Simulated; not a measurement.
The elements of this relaxed crystal are hidden behind letters.

```
lattice vectors (Å)
  -3.5622    3.5622    2.9104
   3.5622   -3.5622    2.9104
   3.5622    3.5622   -2.9104
fractional positions
X 0.7500 0.2500 0.5000
X 0.0000 0.0000 0.0000
Z 0.3750 0.6250 0.2500
Z 0.3750 0.1250 0.7500
Z 0.3750 0.6250 0.7500
Z 0.8750 0.6250 0.2500
```

All numbers below come from DFT PBE, scalar-relativistic, plane waves, PAW. Plane waves to 420 eV, an 8×8×8 mesh through Γ for the 6-atom cell and 0.10 eV Gaussian smearing; no spin polarisation.

```
Space group                              : I4_1/amd (No. 141)
Conventional cell                        : a = 7.124 Å, c = 5.821 Å
Volume per atom                          : 24.62 Å³
Density                                  : 6.24 g/cm³
Energy over the elements                 : +0.21 eV/atom
Gap on the 8×8×8 mesh of the 6-atom cell : 0 eV (a metal)
```

Energies are uncorrected and count from the elements' standard states at the same level.

**Question.** X is a p-block element of period 5 and Z is a p-block element of period 4. Which elements are they?

**Answer.** X = Te, Z = As, so the formula is TeAs2. Density times volume gives a mean mass of 6.24 × 24.62/1.6605 = 92.5 u per atom, and this set has 92.5 u. Te is surrounded by 4 As at 2.82 Å; As has 2 Te at 2.82 Å and 4 As at 2.91 Å. Other sets within the hints have nearly the same mass, so mass alone doesn't settle it; this one was computed.

These runs have no spin–orbit coupling, which can matter for Te. A structure relaxed within its symmetry needn't be a true minimum. Another cell of TeAs2 relaxed alike, in Pmna, lies 60 meV/atom lower, so this cell isn't the stable form at this level.

Wall-clock times with 6 atoms in the input, where recorded: PBE single point, 5.3 s; PBE cell relaxation (2 runs), 1.8 to 7.4 min each. They ran on one thread of AMD EPYC 7R43 (Zen 3). Launch command: `dft run input.yaml --threads 1 --pin off --max-ram 2560MiB --backend cpu --events-out ev --progress --plain --runs-dir out`. Each time covers all that its run computed. The hosts were shared with other jobs. The program was a development build.
